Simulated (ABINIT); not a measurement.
A run of ABINIT 10.8.3 (patched build) is set up as follows.

File run.abi:

```
# Pseudopotentials
pp_dirpath "./"
pseudos "41_Nb_13_1.5_1.7_pbe_n_v1.0.psp8, 05_B_3_1.5_1.7_pbe_n_v1.0.psp8"

# Structure
acell 3*1.0
rprim
     5.8316948206     0.0000000000     0.0000000000
    -2.9158474103     5.0503958618     0.0000000000
     0.0000000000     0.0000000000     6.2474345680
ntypat 2
znucl 41 5
natom 3
typat 1 2 2
xcart
     0.0000000000     0.0000000000     0.0000000000
     2.9158474106     1.6834652871     3.1237172840
    -0.0000000003     3.3669305747     3.1237172840

# Plane-wave basis
ecut 26.0

# k points
kptopt 1
ngkpt 4 4 3
nshiftk 1
shiftk 0.0 0.0 0.0

# Exchange and correlation
ixc -428
hyb_mixing_sr 0.05

# Bands and occupations
nband 14
occopt 3
tsmear 0.05 eV

# SCF cycle
nstep 60
toldfe 1.0e-7

# Output
iomode 3
prtwf 0
prteig 0
prtebands 0
prtden 1
prtvha 1
prtvclmb 1
prtpot 1
prtelf 1
```

Potentials or basis: SPMS NC PBE v1.0.

Command:

```bash
$ mpirun --bind-to none -np 4 abinit run.abi > log 2>&1
```

Question: What does it give for the band gap on the k mesh?

Answer: None (metal or under the smearing width).

Question: Estimate the pressure.

Answer: 6.7 GPa.

Stress tensor (GPa, compression positive):
```
6.24 0.00 0.00
0.00 6.24 0.00
0.00 0.00 7.55
```

Caveat: the k mesh is coarse (spacing up to 0.63 Å⁻¹), so the values aren't converged, least of all with exact exchange; exact exchange is summed on a coarse mesh, which widens gaps by tenths of an eV; Libxc's HSE differs a little from that of other programs; the potentials were made for another functional, which shifts forces and pressure.

A run of the HSE06 single point behind this (3 atoms in its input) took 2.6 min (wall time) on 4 MPI ranks of Arm Neoverse V2. The host was shared, so the time is rough.
